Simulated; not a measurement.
## Field gradients of Li₆TeO₆ from run to run

Cell of run 1: a structure deposited in the COD, atoms as given.

Space group R-3:H (No. 148); a = 7.9199, c = 6.9644 Å, γ = 120.00°.

```
site  Wyckoff  site symmetry       x       y       z
  Li      18f              1  0.2669  0.2367  0.3243
  Te       3a            -3.  0.0000  0.0000  0.0000
   O      18f              1  0.4441  0.1727  0.4925
```

One atom of each set is listed; the run and its k-mesh use a cell of 13 atoms with edges of 5.13, 5.13, 5.13 Å.

Relaxed positions (PBE, cell held):

Li (0.2667, 0.2361, 0.3252)
Te (0.0000, 0.0000, 0.0000)
O (0.4411, 0.1703, 0.4947)

All runs are DFT with the program (plane waves and PAW, scalar-relativistic unless spin–orbit coupling is named, Γ-centred meshes, Fermi–Dirac smearing where given) in this cell.

Run 1: PBE, gradients read without the response of the cores, atoms as given; 420 eV, 5×5×5 k-points, smearing 0.02 eV.
Run 2: PBE, gradients read without the response of the cores, atoms relaxed; 420 eV, 5×5×5 k-points, smearing 0.02 eV.
Run 3: r2SCAN, gradients read without the response of the cores, at the relaxed atoms; 500 eV, 5×5×5 k-points, smearing 0.02 eV.

| run | Li V_zz (η) | Te V_zz (η) | O V_zz (η) |
| --- | --- | --- | --- |
| 1 | -0.18 (0.21) | 0.76 (0.00) | 10.42 (0.09) |
| 2 | -0.17 (0.25) | 0.83 (0.00) | 10.96 (0.09) |
| 3 | ? | ? | ? |

V_zz in 10²¹ V/m².

(1) Estimate the row of run 3.

## Answers

(1) Li: -0.17 (0.25); Te: 0.95 (0.00); O: 11.26 (0.10). It lies nearest to run 2, from whose tensors on these sites it differs by 0.31 at most (largest principal value of the difference, on O). Taken one at a time, the positions of the atoms (as given or relaxed) move the tensors on these sites by up to 0.54 (largest principal value of the change, on O), the functional (r2SCAN with its higher cutoff) by 0.31 (O).

Without spin–orbit coupling the gradients at and beside Te can be off by some per cent, at some sites by more. In runs 1, 3 the atoms aren't at the calculated equilibrium (largest force 0.73, 0.47 eV/Å).

Cost: 3 timed runs behind this (inputs of 13 atoms) needed 12 to 31 s of wall time each, on one thread of Intel Xeon Platinum 8259CL (Skylake/Cascade Lake). Launch command: `dft run input.yaml --threads 1 --pin off --max-ram 3072MiB --backend cpu --events-out ev --progress --plain --runs-dir out`. The hosts were shared with other jobs. The program was a development build.
